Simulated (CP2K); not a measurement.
Runs of CP2K 2026.2 on CuF2. It takes space group P4/mmm (No. 123, tetragonal). The conventional cell has a = 3.747 Å, b = 3.747 Å, c = 3.607 Å, α = 90.00°, β = 90.00°, γ = 90.00°. Cu (site symmetry 4/mmm) is surrounded by 4 F at 1.87 Å. Around F (site symmetry mmm) lie 2 Cu at 1.87 Å. The cell comes from a database or a generator and needn't be the stable form of this composition.

```tsv
task	level	potentials or basis	cell	k mesh	smearing	EPS_DEFAULT	k points reduced by the point group	NGRIDS	points a segment of the path (NPOINTS)	bands added on the path	gap on the mesh (eV)	pressure (GPa)
band structure	TASK	POTENTIAL_UZH Cu GTH-SCAN-q11, F GTH-SCAN-q7; TZVP-MOLOPT-SCAN-GTH basis	as given	7 × 7 × 7	fermi-dirac 0.05 eV	1.0E-9	yes	4	10	6	none	(a)
band structure	SCAN	POTENTIAL_UZH Cu GTH-SCAN-q11, F GTH-SCAN-q7; TZVP-MOLOPT-SCAN-GTH basis	as given	7 × 7 × 7	fermi-dirac 0.05 eV	1.0E-10	yes	5	6	6	none	-2.7
band structure	r2SCAN	POTENTIAL_UZH Cu GTH-SCAN-q11, F GTH-SCAN-q7; TZVP-MOLOPT-SCAN-GTH basis	as given	7 × 7 × 7	fermi-dirac 0.01 eV	1.0E-10	yes	4	10	4	none	-2.5
single point	PBEsol	POTENTIAL_UZH Cu GTH-PBE-q11, F GTH-PBE-q7; TZVP-MOLOPT-PBE-GTH basis	as given	7 × 7 × 7	fermi-dirac 0.05 eV	1.0E-10	yes	4	-	-	none	-1.5
relaxation of cell and atoms	PBEsol	POTENTIAL_UZH Cu GTH-PBE-q11, F GTH-PBE-q7; TZVP-MOLOPT-PBE-GTH basis	relaxed	6 × 6 × 6	fermi-dirac 0.05 eV	1.0E-9	-	5	-	-	none	0.0
```

Alike in all rows: no spin polarisation.

**Question.** Fill in the values left out.

**Answer.** (a) 2.1.

Caveats: the basis of atomic orbitals isn't converged, which shifts pressures, moduli and gaps; an odd number of electrons without spin polarisation forces a metal; a magnetic or distorted state may lie lower; the run has no spin polarisation; semilocal functionals often make such compounds metallic where correlation or magnetic order opens a gap, which also shifts bond lengths; the potentials were made for another functional, which shifts forces and pressure (some runs).

A gap of «none» marks a metal or a gap under the smearing width.

Wall time of the runs with 3 atoms in the input: PBEsol single point, 51 s; SCAN band structure, 96 s; TASK band structure, 96 s; r2SCAN band structure, 1.8 min; PBEsol cell relaxation, 10 min. They ran on one thread of Arm Neoverse V2. Launch command of the longest: `OMP_NUM_THREADS=1 cp2k.psmp -i cuf2_vcrelax.inp -o cuf2_vcrelax.out`. Each time covers all that its run computed. The hosts were shared, so the times are rough.
